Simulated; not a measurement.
# Al2O3 (R-3): relaxation of cell and atoms with revPBE+D4

Aim: the relaxation of cell and atoms of Al2O3 with revPBE+D4.

Everything below comes from runs of the program. Logs are shortened: lines on timing, memory, paths and dates and some standing lists are left out, and cuts for length are marked.

### Step 1. The structure

The structure is trigonal, space group R-3 (No. 148). Conventional cell: a = 4.798 Å, b = 4.798 Å, c = 13.388 Å, α = 90.00°, β = 90.00°, γ = 120.00°. Around Al (site symmetry 3) lie 6 O at 1.83 to 2.00 Å. Al (site symmetry -3) has 6 O at 1.92 Å as nearest neighbours. Al (site symmetry -3) has 6 O at 1.91 Å as nearest neighbours. Around O (site symmetry 1) lie 4 Al at 1.83 to 2.00 Å.

Measurements of this composition are mostly on another form, of space group No. 167.

### Step 2. Relaxation of cell and atoms, revPBE+D4

input.yaml reads:

```yaml
crystal:
  lattice:
    - [2.3988000139, 1.3849478338, 4.4627087]
    - [-2.3988000139, 1.3849478338, 4.4627087]
    - [0.0, -2.7698956675, 4.4627087]
  atoms:
    - { symbol: Al, position: [0.69319815, 0.69319815, 0.69319815] }
    - { symbol: Al, position: [0.30680185, 0.30680185, 0.30680185] }
    - { symbol: Al, position: [0.5, 0.5, 0.5] }
    - { symbol: Al, position: [0.0, 0.0, 0.0] }
    - { symbol: O, position: [0.10797252, 0.39603771, 0.72036147] }
    - { symbol: O, position: [0.27963853, 0.89202748, 0.60396229] }
    - { symbol: O, position: [0.60396229, 0.27963853, 0.89202748] }
    - { symbol: O, position: [0.39603771, 0.72036147, 0.10797252] }
    - { symbol: O, position: [0.72036147, 0.10797252, 0.39603771] }
    - { symbol: O, position: [0.89202748, 0.60396229, 0.27963853] }
hamiltonian:
  xc: revpbe
  pseudopotentials: { kind: paw }
  dispersion: d4
kpoints:
  mp_grid: { grid: [5, 5, 5] }
scf:
  occupations: { method: fermi_dirac, width: 0.05 }
output:
  forces: true
  stress: true
  eigenvalues: true
relax:
  f_tol: 0.01
  max_steps: 40
  cell: { stress_tol: 0.05 }
```

Potentials or basis: built-in PAW.

The run is started by

```bash
$ dft run input.yaml --threads 4 --pin off --max-ram 11264MiB --backend cpu --events-out ev --progress --plain --runs-dir out
```

Standard output:

```text
Warning: RAYON_NUM_THREADS=4 ignored (pool sized by the plan → 4); use --threads N
Engine: dft, x86_64-unknown-linux-gnu
Pseudopotentials: kind: paw
Pseudopotential: Al, paw, valence charge 3, recommended cutoff 420 eV (normal), Al.paw
Pseudopotential: O, paw, valence charge 6, recommended cutoff 420 eV (normal), O.paw
Functional definition: revPBE
  parameter kappa = 1.245
  parameter beta = 0.06672455060314922
  exchange = pbe_x(kappa = kappa, mu = beta*pi^2/3)
  correlation = pbe_c(beta = beta)
Crystal: 10 atoms, lattice volume = 88.956 Å³
Basis set: ecut = 420 eV, 1725 PW (Γ), exchange–correlation on 72×72×72 points (8 copies of the dense FFT grid, shifted against one another)
Bands: 34, of which v1, the nominal top of the filled ones, is band 24 counted from 1 (23 counted from 0)
Symmetry: 6 space group operations
Space group: R-3 (ITA 148), of the structure as read, at distance tolerance 4.5e-5 Å
k-points: 23 of 125
Non-local potential: Al, projectors of the file, l = 0: 2, l = 1: 2, l = 2: 1
Non-local potential: O, projectors of the file, l = 0: 2, l = 1: 2, l = 2: 1
PAW form: soft (Blöchl's): semilocal exchange-correlation on the pseudo side does not see the compensation charge
PAW frozen core: Al, regenerated for the run's functional, and the local potential with it (the file was generated under x = pbe(κ = 0.804, μ = 0.2195149727645171), c = pbe(β = 0.06672455060314922))
PAW frozen core: O, regenerated for the run's functional, and the local potential with it (the file was generated under x = pbe(κ = 0.804, μ = 0.2195149727645171), c = pbe(β = 0.06672455060314922))
PAW one-centre angular grid: Al, 110 points (default); XC on 64 Gauss nodes
PAW one-centre angular grid: O, 110 points (default); XC on 64 Gauss nodes
Initial density: superposition of atomic densities (neutral atoms: chi_scale 0, normalization atom), corrected by the library's trained network
Initial wavefunctions: pseudopotential atomic-orbital guess
Functional: x = revpbe(κ = 1.245, μ = 0.2195149727645171), c = pbe(β = 0.06672455060314922)
SCF iter   1: F=—  HF=-5589.534076 eV  |F-HF|=—  |Δ(HF+E_count)|=         —  Δρ=3.44e-3  dr2=7.48e-3  ethr=1.77e-3  ⟨swp⟩=7.3  Hψ=4178  notcnv=0  defer=13
preconditioner: auto → Resta (q_TF=auto, 2.462 Å⁻¹)  ε∞=3.4  [insulator: Δε(μ)=6.179 eV  Ē_g=17.544 eV  σ=0.050 eV  W_gap=1.00  n_scr=20 (ndim 8)  ℏωp=27.3 eV  f_vac=0.004  D(μ)=0.00/eV (n_scr^D=0)  ε∞_Penn≈3.4]
SCF iter   2: F=—  HF=-5589.534150 eV  |F-HF|=—  |Δ(HF+E_count)|=   7.42e-5  Δρ=1.86e-3  dr2=1.45e-3  ethr=1.56e-5  ⟨swp⟩=2.0  Hψ=1517  notcnv=0  defer=50
SCF iter   3: F=—  HF=-5589.534667 eV  |F-HF|=—  |Δ(HF+E_count)|=   5.17e-4  Δρ=5.12e-4  dr2=2.12e-4  ethr=3.02e-6  ⟨swp⟩=3.0  Hψ=1363  notcnv=0  defer=50
SCF iter   4: F=—  HF=-5589.534712 eV  |F-HF|=—  |Δ(HF+E_count)|=   4.47e-5  Δρ=1.09e-4  dr2=6.32e-6  ethr=4.41e-7  ⟨swp⟩=2.0  Hψ=1118  notcnv=0  defer=50
SCF iter   5: F=—  HF=-5589.534750 eV  |F-HF|=—  |Δ(HF+E_count)|=   3.82e-5  Δρ=2.00e-5  dr2=3.80e-7  ethr=1.32e-8  ⟨swp⟩=2.0  Hψ=1192  notcnv=0  defer=50
SCF iter   6: F=-5589.534750 eV  HF=-5589.534750 eV  |F-HF|=4.79e-8  |Δ(HF+E_count)|=   4.89e-7  Δρ=7.21e-6  dr2=6.19e-8  ethr=2.08e-10  ⟨swp⟩=11.8  Hψ=4008  notcnv=0
SCF 1 converged in 6 iterations: F = -5589.534750 eV  dr2 = 6.19e-8
relax step   1: F+E_penalty+E_count = -5589.53475043 eV  Δ(F+E_penalty+E_count) = +0.000e0 eV  max|allowed force component| = 3.053e-1 eV/Å  Δτ_max = 0.0000 Å  P = +2.169 GPa  Ω = 88.956 Å³  (6 SCF iters, dr2 threshold 1.00e-7 eV, accepted)
Crystal: 10 atoms, lattice volume = 89.003 Å³
Initial density: handed on by an earlier stage of this run
Initial wavefunctions: those handed on with the density
iter 1 solved again at ethr=6.28e-6 eV; its pass at ethr=3.10e-3 eV (dr2=3.01e-3 eV) is discarded
SCF iter   1: F=—  HF=-5589.549402 eV  |F-HF|=—  |Δ(HF+E_count)|=         —  Δρ=1.71e-3  dr2=2.98e-3  ethr=6.28e-6  ⟨swp⟩=2.6  Hψ=3409  notcnv=0
preconditioner: auto → Resta (q_TF=auto, 2.461 Å⁻¹)  ε∞=3.4  [insulator: Δε(μ)=6.143 eV  Ē_g=17.491 eV  σ=0.050 eV  W_gap=1.00  n_scr=20 (ndim 8)  ℏωp=27.3 eV  f_vac=0.005  D(μ)=0.00/eV (n_scr^D=0)  ε∞_Penn≈3.4]
SCF iter   2: F=—  HF=-5589.548481 eV  |F-HF|=—  |Δ(HF+E_count)|=   9.21e-4  Δρ=6.88e-4  dr2=5.85e-4  ethr=6.21e-6  ⟨swp⟩=2.3  Hψ=1191  notcnv=0
SCF iter   3: F=—  HF=-5589.548307 eV  |F-HF|=—  |Δ(HF+E_count)|=   1.74e-4  Δρ=1.74e-4  dr2=2.20e-5  ethr=1.22e-6  ⟨swp⟩=2.0  Hψ=1188  notcnv=0
SCF iter   4: F=—  HF=-5589.548302 eV  |F-HF|=—  |Δ(HF+E_count)|=   4.61e-6  Δρ=5.06e-5  dr2=1.45e-6  ethr=4.59e-8  ⟨swp⟩=2.0  Hψ=1191  notcnv=0
SCF iter   5: F=-5589.548303 eV  HF=-5589.548303 eV  |F-HF|=3.48e-8  |Δ(HF+E_count)|=   3.57e-7  Δρ=6.68e-6  dr2=4.02e-8  ethr=2.08e-9  ⟨swp⟩=7.7  Hψ=3707  notcnv=0
SCF 2 converged in 5 iterations: F = -5589.548303 eV  dr2 = 4.02e-8
[... 41 lines left out ...]
preconditioner: auto → Resta (q_TF=auto, 2.460 Å⁻¹)  ε∞=3.4  [insulator: Δε(μ)=6.061 eV  Ē_g=17.408 eV  σ=0.050 eV  W_gap=1.00  n_scr=20 (ndim 8)  ℏωp=27.2 eV  f_vac=0.004  D(μ)=0.00/eV (n_scr^D=0)  ε∞_Penn≈3.4]
SCF iter   2: F=—  HF=-5589.555233 eV  |F-HF|=—  |Δ(HF+E_count)|=   7.18e-5  Δρ=4.57e-5  dr2=9.28e-8  ethr=7.83e-10  ⟨swp⟩=2.0  Hψ=1203  notcnv=0
SCF iter   3: F=—  HF=-5589.555254 eV  |F-HF|=—  |Δ(HF+E_count)|=   2.06e-5  Δρ=7.75e-6  dr2=6.15e-9  ethr=1.93e-10  ⟨swp⟩=2.3  Hψ=1336  notcnv=0
SCF iter   4: F=—  HF=-5589.555254 eV  |F-HF|=—  |Δ(HF+E_count)|=   4.57e-7  Δρ=5.68e-7  dr2=1.07e-10  ethr=1.28e-11  ⟨swp⟩=2.0  Hψ=1322  notcnv=0
SCF iter   5: F=-5589.555254 eV  HF=-5589.555254 eV  |F-HF|=9.09e-12  |Δ(HF+E_count)|=   1.25e-9  Δρ=8.19e-8  dr2=6.61e-12  ethr=1.00e-12  ⟨swp⟩=6.3  Hψ=2943  notcnv=0
SCF 7 converged in 5 iterations: F = -5589.555254 eV  dr2 = 6.61e-12
relax step   7: F+E_penalty+E_count = -5589.55525420 eV  Δ(F+E_penalty+E_count) = -1.707e-3 eV  max|allowed force component| = 3.051e-4 eV/Å  Δτ_max = 0.0000 Å  P = +0.033 GPa  Ω = 89.277 Å³  stress off target by 4.30e-2 GPa  SCF on the basis re-selected at this cell (its energy is not comparable with the rows above)  (5 SCF iters)
basis re-selected at this cell: Δ(F+E_penalty+E_count) = -1.707e-3 eV, ΔP = +0.033 GPa vs the last step (what re-selecting the basis moved, of the pressure what is left beyond the Pulay correction that the steps carried, after the strain that the cell walked since its last selection, with what the two solves' SCF thresholds leave and, on support functions, any second-order correction that the steps lacked; it is no measure of the basis error at this ecutwfc). This SCF's stress stands 4.30e-2 GPa from its target on what of the cell is left free (relax.cell.stress_tol is 5.00e-2 GPa) and its largest allowed force component is 3.05e-4 eV/Å (relax.f_tol is 1.00e-2 eV/Å): within both
SCF converged after 5 iterations
Free energy (F): -5589.555254 eV
Harris-Foulkes:  -5589.555254 eV  (|F-HF|=9.09e-12)
Internal energy: -5589.555254 eV  (E = F + TS)
E sigma→0 (E₀):  -5589.555254 eV
Fermi energy:    10.177406 eV
--- Per-component energies (eV) ---
  E_band       = 38.228296
  E_kinetic    = 1185.089584
  E_local      = -2125.075881  (includes V_loc(G=0)·N_el)
  E_nonlocal   = 319.443125
  E_hartree    = 793.272894
  E_xc         = -615.722209
  E_vxc        = -697.918543  (∫ρ·V_xc dr)
  E_paw        = -2835.316434  (= ΣΔE_a)
  E_vpaw       = -229.870896  (= ΣTr[D̂ρ^β])
  E_aug_tail   = 0.015088  (compensation charges beyond the density's cutoff)
  E_ewald      = -2306.030588
  E_disp       = -5.080549  (pairwise vdW)
  E_core_change = -0.150286  (= ΣΔE_core)
  E_smearing   = -0.000000  (= −TS)
  E_closure    = -0.000000  (closes the sum)
  Σ components = -5589.555254   (vs F -5589.555254, Δ=0.00e0)
--- Forces (eV/Å), atoms counted from 1 ---
  atom   1  Al    -0.00000000    -0.00000000    -0.00010825
  atom   2  Al     0.00000000     0.00000000     0.00010825
  atom   3  Al     0.00000000     0.00000000    -0.00000000
  atom   4  Al    -0.00000000     0.00000000     0.00000000
  atom   5  O      0.00014299     0.00026271     0.00030511
  atom   6  O      0.00029901     0.00000752    -0.00030511
  atom   7  O     -0.00015602     0.00025519    -0.00030511
  atom   8  O      0.00015602    -0.00025519     0.00030511
  atom   9  O     -0.00029901    -0.00000752     0.00030511
  atom  10  O     -0.00014299    -0.00026271    -0.00030511
  max |Σ_I F_I| component: 8.24e-18 eV/Å
--- Stress (GPa, compression-positive) ---
        0.043047       0.000011      -0.000000
       -0.000011       0.043047      -0.000000
       -0.000000      -0.000000       0.012177
  P = ⅓ Tr σ = 0.0328 GPa (0.328 kbar)
--- Band table (eV; the first three rows and the last of 23) ---
  k-point 0: bands = ["-12.1046", "-9.7904", "-9.4758", "-9.4758", "-9.4409", "-9.4409", "0.5224", "1.6763", "2.0365", "2.0365", "2.3325", "2.6488", "2.6488", "4.0141", "4.2476", "5.6779", "5.6779", "6.0812", "6.0812", "6.3238", "6.3238", "7.0515", "7.0515", "7.0735", "13.1345", "16.1125", "18.0730", "18.8409", "18.8409", "18.9694", "19.2275", "19.8175", "19.8175", "20.2704"]
  k-point 1: bands = ["-11.9120", "-9.9214", "-9.6829", "-9.6500", "-9.3762", "-9.3184", "0.6394", "1.3944", "1.8390", "1.9943", "2.4606", "3.1831", "3.2378", "4.4620", "4.8187", "5.1685", "5.3648", "5.8337", "5.9105", "6.1091", "6.1882", "6.6908", "6.9903", "7.0588", "13.9778", "16.6912", "17.4014", "18.2084", "18.4547", "18.6425", "19.4048", "19.6003", "20.1211", "20.5203"]
  k-point 2: bands = ["-11.3929", "-10.5726", "-9.7848", "-9.6256", "-9.3818", "-9.3170", "0.8357", "1.0288", "2.1640", "2.3321", "2.7232", "3.4083", "4.1549", "4.3542", "4.5889", "4.8329", "5.3577", "5.5462", "5.8544", "5.9605", "6.1796", "6.3441", "6.8545", "6.9033", "15.5860", "16.6778", "16.9153", "17.1201", "18.3760", "18.6643", "18.9893", "19.4179", "19.7451", "19.8535"]
  k-point 22: bands = ["-11.5205", "-10.3868", "-9.8528", "-9.7221", "-9.3350", "-9.2685", "1.1226", "1.6443", "2.2798", "2.4605", "3.1286", "3.1677", "3.5844", "4.1317", "4.5059", "4.6632", "5.0375", "5.3651", "5.7516", "5.8846", "6.0258", "6.1858", "6.6853", "6.8903", "15.8135", "16.1317", "17.6072", "18.2535", "18.5384", "18.8698", "19.0992", "19.6496", "19.9768", "20.1211"]
--- Relaxed structure (6 steps of the walk, 6 accepted, 1 SCFs on fresh bases) ---
  F+E_penalty+E_count = -5589.55525420 eV   max|allowed force component| = 3.051e-4 eV/Å   (the final SCF, on the basis selected at the relaxed cell)
  cell:  # Å, volume = 89.2768 Å³
    - [2.4050441579262496, 1.388552892008297, 4.455556520335052]
    - [-2.4050441579262496, 1.388552892008297, 4.455556520335052]
    - [-1.374938601994589e-19, -2.7771057839666744, 4.4555565203506085]
  atoms:
    - { symbol: Al, position: [0.6944821655785242, 0.6944821655785242, 0.694482165578524] }
    - { symbol: Al, position: [0.305517834421476, 0.305517834421476, 0.30551783442147595] }
    - { symbol: Al, position: [0.5, 0.5, 0.49999999999999994] }
    - { symbol: Al, position: [-1.1573400700732667e-20, 3.350070097098385e-20, -2.4915316306849355e-21] }
    - { symbol: O, position: [0.10774632098994291, 0.3963578203680703, 0.7234480403279668] }
    - { symbol: O, position: [0.27655195967203333, 0.8922536790100573, 0.6036421796319297] }
    - { symbol: O, position: [0.6036421796319296, 0.2765519596720331, 0.8922536790100569] }
    - { symbol: O, position: [0.3963578203680704, 0.7234480403279668, 0.10774632098994291] }
    - { symbol: O, position: [0.7234480403279668, 0.10774632098994291, 0.3963578203680702] }
    - { symbol: O, position: [0.8922536790100571, 0.6036421796319297, 0.276551959672033] }
```

It took 16 s on 4 threads of AMD EPYC 7R43 (Zen 3), shared host; peak memory 0.43 GiB.

Results:

```
Free energy                            : -5589.5553 eV
Relaxed volume                         : 8.93 Å³/atom
Relaxed cell                           : a = 5.250 Å, b = 5.250 Å, c = 5.250 Å, α = 54.53°, β = 54.53°, γ = 54.53°
Space group after relaxing (to 0.05 Å) : R-3 (No. 148)
Energy gained by relaxing              : 2.1 meV/atom
Ionic steps                            : 7
Pressure after relaxing                : 0.0 GPa
Band gap on the k mesh                 : 6.06 eV, direct
```

The path:
```csv
step,energy change (eV),largest force (eV/Å),volume (Å³)
1,0.0000,0.3364,88.96
2,-0.0136,0.1689,89.00
3,-0.0166,0.1426,89.27
4,-0.0191,0.0435,89.10
5,-0.0187,0.0047,89.30
6,-0.0188,0.0004,89.28
7,-0.0205,0.0004,89.28
```

Final structure:
```
Al O
1.0
     2.40504    1.38855    4.45556
    -2.40504    1.38855    4.45556
     0.00000   -2.77711    4.45556
Al O
4 6
Direct
  0.69448 0.69448 0.69448
  0.30552 0.30552 0.30552
  0.50000 0.50000 0.50000
  0.00000 0.00000 0.00000
  0.10775 0.39636 0.72345
  0.27655 0.89225 0.60364
  0.60364 0.27655 0.89225
  0.39636 0.72345 0.10775
  0.72345 0.10775 0.39636
  0.89225 0.60364 0.27655
```

Caveat: odd divisions of the mesh miss points on the zone boundary, where band edges often lie, so the gap on the mesh can be too wide; the plane-wave basis is chosen anew once the cell has moved, so the energies of steps on either side of that aren't comparable; the pressure holds a Pulay correction of +0.8 GPa for the finite cutoff; the PAW data sets come from PBE, with cores solved anew for the run's functional, which leaves a small shift of forces and pressure.
